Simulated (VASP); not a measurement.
# BaS (Fm-3m) in VASP: further runs

Runs on BaS. Level: PBE. Tasks: single point.

Everything below comes from runs of VASP 6.6.1. Logs are shortened: lines on timing, memory, paths and dates and some standing lists are left out, and cuts for length are marked.

**Experimental background.**

From a printed reference work, monograph, original work of 1988, for a bulk crystal of BaS at 2 K: band gap 3.806 eV (indirect).

The results are compared with them further down.

### 1 The cell of the first run

It takes space group Fm-3m (No. 225, cubic). The conventional cell has a = 6.434 Å, b = 6.434 Å, c = 6.434 Å, α = 90.00°, β = 90.00°, γ = 90.00°. Ba (site symmetry m-3m) has 6 S at 3.22 Å within 4.2 Å. Within 4.2 Å of S (site symmetry m-3m) lie 6 Ba at 3.22 Å.

### 2 Single point, PBE

File INCAR:

```
  PREC = Accurate
  ENCUT = 500
  EDIFF = 1E-6
  ISMEAR = 0
  SIGMA = 0.15
  LREAL = F
  LASPH = T
  NELM = 120
  ALGO = Normal
  ISIF = 2
  LWAVE = F
  LCHARG = F
  GGA = PE
  NBANDS = 15
  GGA_COMPAT = F
```

File KPOINTS:

```
Automatic mesh
0
Gamma
  4 4 4
```

File POSCAR:

```
BaS
1.0
    0.0000000000      3.2168980400      3.2168980400
    3.2168980400      0.0000000000      3.2168980400
    3.2168980400      3.2168980400      0.0000000000
Ba S
1 1
Direct
    0.0000000000      0.0000000000      0.0000000000
    0.5000000000      0.5000000000      0.5000000000
```

Potentials or basis: VASP PAW PBE potentials, release 64 (Ba_sv, S).

Command:

```
> cat potpaw_PBE.64/Ba_sv/POTCAR potpaw_PBE.64/S/POTCAR > POTCAR
> mpirun -np 1 vasp_std > vasp.out
```

OUTCAR:

```text
PREC = Accurate
   ENCUT = 500
   EDIFF = 1E-6
   ISMEAR = 0
   LREAL = F
   LASPH = T
   NELM = 120
   ISIF = 2
   GGA = PE

 ion  position               nearest neighbor table
   1  0.000  0.000  0.000-   2 3.22   2 3.22   2 3.22   2 3.22   2 3.22   2 3.22
   2  0.500  0.500  0.500-   1 3.22   1 3.22   1 3.22   1 3.22   1 3.22   1 3.22

  LATTYP: Found a face centered cubic cell.
 ALAT       =     6.4337960800

  Lattice vectors:

 A1 = (   0.0000000000,   3.2168980400,   3.2168980400)
 A2 = (   3.2168980400,   0.0000000000,   3.2168980400)
 A3 = (   3.2168980400,   3.2168980400,   0.0000000000)

Analysis of symmetry for initial positions (statically):
=====================================================================
 Subroutine PRICEL returns:
 Original cell was already a primitive cell.

 Routine SETGRP: Setting up the symmetry group for a
 face centered cubic supercell.

 Subroutine GETGRP returns: Found 48 space group operations
 (whereof 48 operations were pure point group operations)
 out of a pool of 48 trial point group operations.

The static configuration has the point symmetry O_h .

Analysis of symmetry for dynamics (positions and initial velocities):
=====================================================================
 Subroutine PRICEL returns:
 Original cell was already a primitive cell.

 Routine SETGRP: Setting up the symmetry group for a
 face centered cubic supercell.

 Subroutine GETGRP returns: Found 48 space group operations
 (whereof 48 operations were pure point group operations)
 out of a pool of 48 trial point group operations.

The dynamic configuration has the point symmetry O_h .

 Subroutine INISYM returns: Found 48 space group operations
 (whereof 48 operations are pure point group operations),
 and found     1 'primitive' translations

----------------------------------------------------------------------------------------

                                     Primitive cell

  volume of cell :      66.5797

  direct lattice vectors                    reciprocal lattice vectors
     0.000000000  3.216898040  3.216898040    -0.155429235  0.155429235  0.155429235
     3.216898040  0.000000000  3.216898040     0.155429235 -0.155429235  0.155429235
     3.216898040  3.216898040  0.000000000     0.155429235  0.155429235 -0.155429235

  length of vectors
     4.549380837  4.549380837  4.549380837     0.269211331  0.269211331  0.269211331

  position of ions in fractional coordinates (direct lattice)
     0.000000000  0.000000000  0.000000000
     0.500000000  0.500000000  0.500000000

  ion indices of the primitive-cell ions
   primitive index   ion index
                 1           1
                 2           2

----------------------------------------------------------------------------------------

 KPOINTS: Automatic mesh

Automatic generation of k-mesh.
 Grid dimensions read from file:
 generate k-points for:    4    4    4

 Generating k-lattice:

  Cartesian coordinates                     Fractional coordinates (reciprocal lattice)
    -0.038857309  0.038857309  0.038857309     0.250000000  0.000000000  0.000000000
     0.038857309 -0.038857309  0.038857309     0.000000000  0.250000000  0.000000000
     0.038857309  0.038857309 -0.038857309     0.000000000  0.000000000  0.250000000

  Length of vectors
     0.067302833  0.067302833  0.067302833

  Shift w.r.t. Gamma in fractional coordinates (k-lattice)
     0.000000000  0.000000000  0.000000000

 Subroutine IBZKPT returns following result:
 ===========================================

 Found      8 irreducible k-points:

 Following reciprocal coordinates:
            Coordinates               Weight
  0.000000  0.000000  0.000000      1.000000
  0.250000  0.000000  0.000000      8.000000
  0.500000  0.000000  0.000000      4.000000
  0.250000  0.250000  0.000000      6.000000
  0.500000  0.250000  0.000000     24.000000
 -0.250000  0.250000  0.000000     12.000000
  0.500000  0.500000  0.000000      3.000000
 -0.250000  0.500000  0.250000      6.000000
   k-points           NKPTS =      8   k-points in BZ     NKDIM =      8   number of bands    NBANDS=     15
   number of dos      NEDOS =    301   number of ions     NIONS =      2
   total plane-waves  NPLWV =  46656
   dimension x,y,z NGX =    36 NGY =   36 NGZ =   36
   dimension x,y,z NGXF=    72 NGYF=   72 NGZF=   72
   ions per type =               1   1
   NGX,Y,Z   is equivalent  to a cutoff of  13.16, 13.16, 13.16 a.u.
   NGXF,Y,Z  is equivalent  to a cutoff of  26.31, 26.31, 26.31 a.u.
 SYSTEM =  unknown system
   PREC   = accura    normal or accurate (medium, high low for compatibility)
   ISTART =      0    job   : 0-new  1-cont  2-samecut
   ICHARG =      2    charge: 1-file 2-atom 10-const
   ISPIN  =      1    spin polarized calculation?
   LNONCOLLINEAR =      F non collinear calculations
   LSORBIT =      F    spin-orbit coupling
   LASPH  =      T    aspherical Exc in radial PAW
   ENCUT  =  500.0 eV  36.75 Ry    6.06 a.u.   8.29  8.29  8.29*2*pi/ulx,y,z
   NELM   =    120;   NELMIN=  2; NELMDL= -5     # of ELM steps
   EDIFF  = 0.1E-05   stopping-criterion for ELM
   LREAL  =      F    real-space projection
   EDIFFG = 0.1E-04   stopping-criterion for IOM
   NSW    =      0    number of steps for IOM
   IBRION =     -1    ionic relax: 0-MD 1-quasi-New 2-CG
   NFREE  =      0    steps in history (QN), initial steepest desc. (CG)
   ISIF   =      2    stress and relaxation
   ISYM   =      2    0-nonsym 1-usesym 2-fastsym
   POTIM  = 0.5000    time-step for ionic-motion
   TEBEG  =    0.0;   TEEND  =   0.0 temperature during run
   PSTRESS=    0.0 pullay stress
   NELECT =      16.0000    total number of electrons
   NUPDOWN=      -1.0000    fix difference up-down
   EMIN   =  10.00;   EMAX   =-10.00  energy-range for DOS
   EFERMI =   0.00;   METHOD = LEGACY
   ISMEAR =     0;   SIGMA  =   0.15  broadening in eV -4-tet -1-fermi 0-gaus
   EFERMI_NEDOS =   21; number of points for ismear=-14 and -15
   IALGO  =     38    algorithm
   IMIX   =      4    mixing-type and parameters
     AMIX     =   0.40;   BMIX     =  1.00
     AMIX_MAG =   1.60;   BMIX_MAG =  1.00
  volume/ion in A,a.u.               =      33.29       224.65
  Fermi-wavevector in a.u.,A,eV,Ry     =   1.017812  1.923386 14.094834  1.035941
  Thomas-Fermi vector in A             =   2.151234
   LORBIT       =      0    0 simple, 1 ext, 2 COOP (PROOUT), +10 PAW based schemes
   GGA     = PE    functional components
   LHFCALC =     F    Hartree Fock is set to
   AEXX    =    0.0000 exact exchange contribution
   IVDW    =     0    specifies the selected vdW correction
   LEPSILON=     F    determine dielectric tensor
   LRPA    =     F    only Hartree local field effects (RPA)
 non-spin polarized calculation
 Gauss-broadening in eV      SIGMA  =   0.15
  energy-cutoff  :      500.00
  volume of cell :       66.58
 maximum number of plane-waves:      1708
 NGX is ok and might be reduce to    36
   NGX = 17   NGY = 17   NGZ = 17

 number of electron      16.0000002 magnetization

 Free energy of the ion-electron system (eV)
  ---------------------------------------------------
  ext. energy  EPLUGINS =         0.00000000
  ---------------------------------------------------
  free energy    TOTEN  =       -10.18831574 eV

  energy without entropy =      -10.18831574  energy(sigma->0) =      -10.18831574

 E-fermi :   2.0492     XC(G=0):  -8.5345

 val. band max:        1.3488327825   @ k =   0.0000   0.0000   0.0000
 cond. band min:       3.4864609112   @ k =   0.5000   0.5000   0.0000
 fundamental gap:      2.1376281287
 Fermi energy:         2.0491808898

 k-point     1 :       0.0000    0.0000    0.0000
  band No.  band energies     occupation
      1     -24.8031      2.00000
      2      -9.8605      2.00000
      3      -9.8605      2.00000
      4      -9.8605      2.00000
      5      -8.9775      2.00000
      6       1.3488      2.00000
      7       1.3488      2.00000
      8       1.3488      2.00000
      9       4.8402      0.00000
     10       5.2081      0.00000
     11       5.2081      0.00000
     12       5.2081      0.00000
     13       6.1113      0.00000
     14       6.1113      0.00000
     15      10.0426      0.00000

 k-point     2 :       0.2500    0.0000    0.0000
  band No.  band energies     occupation
      1     -24.7832      2.00000
      2     -10.5176      2.00000
      3      -9.8787      2.00000
      4      -9.8787      2.00000
      5      -8.2724      2.00000
      6       0.2257      2.00000
      7       0.7470      2.00000
      8       0.7470      2.00000
      9       5.4264      0.00000
     10       6.0710      0.00000
     11       6.0710      0.00000
     12       6.6063      0.00000
     13       7.6524      0.00000
     14       7.6524      0.00000
     15      11.8203      0.00000

 k-point     3 :       0.5000    0.0000    0.0000
  band No.  band energies     occupation
      1     -24.7631      2.00000
      2     -10.9016      2.00000
      3      -9.8967      2.00000
      4      -9.8967      2.00000
      5      -7.8344      2.00000
      6      -0.5425      2.00000
      7       0.3020      2.00000
      8       0.3020      2.00000
      9       6.8129      0.00000
     10       6.9700      0.00000
     11       7.5670      0.00000
     12       7.5670      0.00000
     13      10.1066      0.00000
     14      10.1147      0.00000
     15      10.2522      0.00000
[... 55 lines left out ...]
 k-point     7 :       0.5000    0.5000    0.0000
  band No.  band energies     occupation
      1     -24.7513      2.00000
      2     -10.3065      2.00000
      3     -10.0367      2.00000
      4     -10.0367      2.00000
      5      -8.8827      2.00000
      6       0.8009      2.00000
      7       1.2010      2.00000
      8       1.2010      2.00000
      9       3.4865      0.00000
     10       7.2207      0.00000
     11       7.2396      0.00000
     12       8.7195      0.00000
     13       8.7195      0.00000
     14       8.8587      0.00000
     15       9.7819      0.00000

 k-point     8 :      -0.2500    0.5000    0.2500
  band No.  band energies     occupation
      1     -24.7509      2.00000
      2     -10.3356      2.00000
      3     -10.1741      2.00000
      4     -10.1741      2.00000
      5      -8.4015      2.00000
      6       0.2630      2.00000
      7       0.8455      2.00000
      8       0.8455      2.00000
      9       5.6109      0.00000
     10       5.6109      0.00000
     11       7.5279      0.00000
     12       8.1309      0.00000
     13       8.7417      0.00000
     14      10.6851      0.00000
     15      11.8196      0.00000

------------------------ aborting loop because EDIFF is reached ----------------------------------------

  FORCE on cell =-STRESS in cart. coord.  units (eV):
  Direction    XX          YY          ZZ          XY          YZ          ZX
  --------------------------------------------------------------------------------------
  -------------------------------------------------------------------------------------
  Total        0.1973296      0.1973296      0.1973296      0.0000000      0.0000000      0.0000000
  in kB        4.7485494      4.7485494      4.7485494      0.0000000      0.0000000      0.0000000
  external PRESSURE =       4.7485494 kB  Pullay stress =       0.0000000 kB

 VOLUME and BASIS-vectors are now :
 -----------------------------------------------------------------------------
  energy-cutoff  :      500.00
  volume of cell :       66.58
      direct lattice vectors                 reciprocal lattice vectors
     0.000000000  3.216898040  3.216898040    -0.155429235  0.155429235  0.155429235
     3.216898040  0.000000000  3.216898040     0.155429235 -0.155429235  0.155429235
     3.216898040  3.216898040  0.000000000     0.155429235  0.155429235 -0.155429235

 POSITION                                       TOTAL-FORCE (eV/Angst)
 -----------------------------------------------------------------------------------
      0.00000      0.00000      0.00000        -0.000000     -0.000000     -0.000000
      3.21690      3.21690      3.21690         0.000000      0.000000      0.000000
 -----------------------------------------------------------------------------------
    total drift:                                0.000000      0.000000      0.000000

  FREE ENERGIE OF THE ION-ELECTRON SYSTEM (eV)
  ---------------------------------------------------
  free  energy   TOTEN  =       -10.1883157410 eV

  energy  without entropy=      -10.1883157410  energy(sigma->0) =      -10.18831574
```

Wall time 15 s (1 thread of Intel Xeon Platinum 8375C at 2.90GHz (Ice Lake), shared host); peak memory 0.19 GiB.

Results:

```yaml
Free_energy: -10.1883 eV
Pressure: 0.5 GPa
Band_gap_on_the_k_mesh: 2.14 eV, indirect (least direct gap 2.29 eV)
```

Caveat: the k points lie up to 0.42 Å⁻¹ apart; spin-orbit coupling is left out, which moves the levels of the heavy elements. A k mesh can miss the band edges.

### 3 Single point, PBE

This run uses another cell than the first one, of 33.15 Å³/atom, 0.996 times its volume.

File INCAR:

```
PREC = Accurate
ENCUT = 500
EDIFF = 1E-6
ISMEAR = 0
SIGMA = 0.1
LREAL = F
LASPH = T
NELM = 120
ALGO = Normal
ISIF = 2
LWAVE = F
LCHARG = F
GGA = PE
NBANDS = 15
GGA_COMPAT = F
```

File KPOINTS:

```
Automatic mesh
0
Gamma
  6 6 6
```

File POSCAR:

```
BaS
1.0
    0.0000000000      3.2123921744      3.2123921744
    3.2123921744      0.0000000000      3.2123921744
    3.2123921744      3.2123921744      0.0000000000
Ba S
1 1
Direct
    0.0000000000      0.0000000000      0.0000000000
    0.5000000000      0.5000000000      0.5000000000
```

Potentials or basis: VASP PAW PBE potentials, release 64 (Ba_sv, S).

Command:

```
> cat potpaw_PBE.64/Ba_sv/POTCAR potpaw_PBE.64/S/POTCAR > POTCAR
> mpirun -np 1 vasp_std > vasp.out
```

It took 24 s on 1 thread of Intel Xeon Platinum 8375C at 2.90GHz (Ice Lake), shared host; peak memory 0.2 GiB.

The run converged. Its results:

```yaml
Free_energy: -10.1919 eV
Pressure: 0.6 GPa
Band_gap_on_the_k_mesh: 2.14 eV, indirect (least direct gap 2.28 eV)
```

Levels at points of the mesh, in eV from the valence-band top:
| k point | band 6 | band 7 | band 8 | band 9 | band 10 | band 11 |
| --- | --- | --- | --- | --- | --- | --- |
| (0.00, 0.00, 0.00) | 0.00 | 0.00 | 0.00 | 3.51 | 3.87 | 3.87 |
| (0.50, 0.00, 0.00) | -1.90 | -1.05 | -1.05 | 5.48 | 5.64 | 6.24 |
| (0.50, 0.50, 0.00) | -0.54 | -0.15 | -0.15 | 2.14 | 5.89 | 5.92 |

Caveat: spin-orbit coupling is left out, which moves the levels of the heavy elements. A k mesh can miss the band edges.

### 4 Single point, PBE

This run uses another cell than the first one, of 32.58 Å³/atom, 0.979 times its volume.

File INCAR:

```
ALGO = Normal
EDIFF = 1E-6
ENCUT = 500
GGA = PE
GGA_COMPAT = False
ISIF = 2
ISMEAR = 0
LASPH = True
LCHARG = False
LREAL = False
LWAVE = False
NBANDS = 15
NELM = 120
PREC = Accurate
SIGMA = 0.1
```

File KPOINTS:

```
k-points
0
Gamma
  6 6 6
```

File POSCAR:

```
BaS
1.0
    0.0000000000      3.1937499000      3.1937499000
    3.1937499000      0.0000000000      3.1937499000
    3.1937499000      3.1937499000      0.0000000000
Ba S
1 1
Direct
    0.0000000000      0.0000000000      0.0000000000
    0.5000000000      0.5000000000      0.5000000000
```

Command:

```
> cat potpaw_PBE.64/Ba_sv/POTCAR potpaw_PBE.64/S/POTCAR > POTCAR
> mpirun -np 1 vasp_std > vasp.out
```

Wall time 23 s (1 thread of Intel Xeon Platinum 8375C at 2.90GHz (Ice Lake), shared host); peak memory 0.19 GiB.

Results (log left out):

```yaml
Free_energy: -10.1844 eV
Pressure: 1.4 GPa
Band_gap_on_the_k_mesh: 2.11 eV, indirect (least direct gap 2.24 eV)
```

Levels at points of the mesh, in eV from the valence-band top:
```tsv
k point	band 4	band 5	band 6	band 7	band 8	band 9	band 10	band 11	band 12	band 13
(0.00, 0.00, 0.00)	-11.13	-10.36	0.00	0.00	0.00	3.60	3.87	3.87	3.87	4.79
(0.50, 0.00, 0.00)	-11.17	-9.12	-1.94	-1.09	-1.09	5.54	5.69	6.31	6.31	8.94
(0.50, 0.50, 0.00)	-11.32	-10.27	-0.52	-0.14	-0.14	2.11	5.93	6.03	7.49	7.49
```

Caveat: spin-orbit coupling is left out, which moves the levels of the heavy elements.

### 5 Summary

| cell | k mesh | smearing | gap on the mesh (eV) | pressure (GPa) |
| --- | --- | --- | --- | --- |
| a = 4.549 Å, angles 60.0°, 2 atoms | 4 × 4 × 4 | gaussian 0.15 eV | 2.14 | 0.5 |
| a = 4.543 Å, angles 60.0°, 2 atoms | 6 × 6 × 6 | gaussian 0.1 eV | 2.14 | 0.6 |
| a = 4.517 Å, angles 60.0°, 2 atoms | 6 × 6 × 6 | gaussian 0.1 eV | 2.11 | 1.4 |

Alike in all rows: task single point; level PBE; potentials or basis VASP PAW PBE potentials, release 64 (Ba_sv, S); no spin polarisation; cutoff (eV) 500.

Caveats: some runs use coarse meshes; spin-orbit coupling is left out, which moves the levels of the heavy elements.

Total energies depend on the potentials used, so only differences within one code and one set of settings carry meaning.

### 6 Against experiment

Step 4. Against the measured gap of BaS, 3.806 eV (indirect; 2 K; a printed reference work, monograph, original work of 1988), the calculated 2.11 eV is off by -1.70 eV. Spin-orbit coupling on Ba is left out. The value is that of PBE on a finite k mesh, which can miss the band edges, without temperature or zero-point motion. Semilocal functionals fall short of measured gaps as a rule.
